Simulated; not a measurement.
**Structure relaxation of Cr2C**

All numbers below come from DFT PBE, scalar-relativistic, plane waves, PAW.

The start is a database structure of Cr2C, space group P-3m1 (No. 164).

The final relaxation ran on this input, with the default PAW datasets:

```yaml
crystal:
  lattice:
    - [2.815536182, 0.0, 0.0]
    - [-1.407768091, 2.4383258589, 0.0]
    - [0.0, 0.0, 4.23091597]
  atoms:
    - { symbol: Cr, position: [0.66666667, 0.33333333, 0.2467073] }
    - { symbol: Cr, position: [0.33333333, 0.66666667, 0.7532927] }
    - { symbol: C, position: [0.0, 0.0, 0.5] }
basis:
  ecutwfc: 420
kpoints:
  mp_grid: { grid: [18, 18, 12] }
hamiltonian:
  xc: pbe
scf:
  occupations: { method: gaussian, width: 0.1 }
output:
  forces: true
  stress: true
  eigenvalues: true
relax:
  adjacent_minimum: "off"
  f_tol: 0.01
  max_steps: 80
  cell: { stress_tol: 0.05 }
```

Launched as:

```bash
dft run input.yaml --threads 1 --pin off --max-ram 2560MiB --backend cpu --events-out ev --progress --plain --runs-dir out
```

Time: 81 s on 1 thread of Arm Neoverse V2, on a shared host, peak memory 0.47 GiB.

The program printed at the end:

```
SCF converged after 7 iterations
Free energy (F): -7006.613633 eV
Harris-Foulkes:  -7006.613633 eV  (|F-HF|=0.00e0)
Internal energy: -7006.602405 eV  (E = F + TS)
E sigma→0 (E₀):  -7006.608019 eV
Entropy (-TS):   -0.011229 eV (-3.743 meV/atom)
Fermi energy:    17.842526 eV
--- Per-component energies (eV) ---
  E_band       = -307.042782
  E_kinetic    = 777.220440
  E_local      = -2631.368296  (includes V_loc(G=0)·N_el)
  E_nonlocal   = 182.905956
  E_hartree    = 1132.880906
  E_xc         = -329.367207
  E_vxc        = -418.619218  (∫ρ·V_xc dr)
  E_paw        = -2487.613780  (= ΣΔE_a)
  E_vpaw       = -482.944312  (= ΣTr[D̂ρ^β])
  E_aug_tail   = 0.000837  (compensation charges beyond the density's cutoff)
  E_ewald      = -3651.261260
  E_smearing   = -0.011229  (= −TS)
  E_closure    = 0.000000  (closes the sum)
  Σ components = -7006.613633   (vs F -7006.613633, Δ=0.00e0)
--- Forces (eV/Å), atoms counted from 1 ---
  atom   1  Cr     0.00000000     0.00000000    -0.00026911
  atom   2  Cr     0.00000000     0.00000000     0.00026911
  atom   3  C      0.00000000     0.00000000     0.00000000
  max |Σ_I F_I| component: 3.70e-17 eV/Å
--- Stress (GPa, compression-positive) ---
       -0.001702       0.000000       0.000000
        0.000000      -0.001702       0.000000
        0.000000       0.000000       0.003463
  P = ⅓ Tr σ = 0.0000 GPa (0.000 kbar)
--- Relaxed structure (5 steps of the walk, 5 accepted, 2 SCFs on fresh bases) ---
  F+E_penalty+E_count = -7006.61363330 eV   max|allowed force component| = 2.691e-4 eV/Å   (the final SCF, on the basis selected at the relaxed cell)
  cell:  # Å, volume = 29.4845 Å³
    - [2.827259, 0.000000, 0.000000]
    - [-1.413630, 2.448478, 0.000000]
    - [0.000000, 0.000000, 4.259244]
  atoms:
    - { symbol: Cr, position: [0.666667, 0.333333, 0.248167] }
    - { symbol: Cr, position: [0.333333, 0.666667, 0.751833] }
    - { symbol: C, position: [0.000000, 0.000000, 0.500000] }
```

Total energies depend on the potentials used, so only differences within one code and one set of settings carry meaning.

The result has space group P-3m1 (No. 164). Cr has 3 C at 1.95 Å; around C lie 6 Cr at 1.95 Å.

Against the elements it lies at -0.05 eV/atom. Formation energies are uncorrected and refer to the elements' standard structures at the same level.

For metals, differences of a few meV/atom aren't resolved.

A structure relaxed within its symmetry needn't be a true minimum.